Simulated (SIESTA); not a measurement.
InP:

```
CELL_PARAMETERS angstrom
4.16811 0.00000 0.00000
-2.08406 3.60969 0.00000
0.00000 0.00000 6.83999
ATOMIC_POSITIONS crystal
In 0.33333 0.66667 0.00020
In 0.66667 0.33333 0.50020
P 0.33333 0.66667 0.37480
P 0.66667 0.33333 0.87480
```

Measurements of this composition are mostly on another form, of space group No. 216.

Program: SIESTA 5.4.2. Alike in all runs: task band structure; cell as given; smearing fermi-dirac 0.05 eV; grid cutoff 500 Ry; energy shift 0.002 Ry. Hardware: 1 thread of Arm Neoverse V2, on a shared host.

Question: Order these runs on this cell by their wall time, lowest first.
A. level PBEsol; potentials or basis PseudoDojo 0.4 standard (PBEsol files), DZP (energy shift 0.002 Ry; radii capped at 9.5 bohr); spin off; k mesh 7 × 7 × 4
B. level PBE; potentials or basis PseudoDojo 0.4 standard (PBE files, fully relativistic), TZP (energy shift 0.002 Ry; radii capped at 9.5 bohr); spin non-collinear, zero start, SOC; k mesh 5 × 5 × 3
C. level PBE; potentials or basis PseudoDojo 0.4 standard (PBE files), DZ (energy shift 0.002 Ry; radii capped at 9.5 bohr); spin off; k mesh 7 × 7 × 4

Answer: C (18 s), A (53 s), B (240 s).

Caveats: the basis has no polarisation orbitals (some runs).
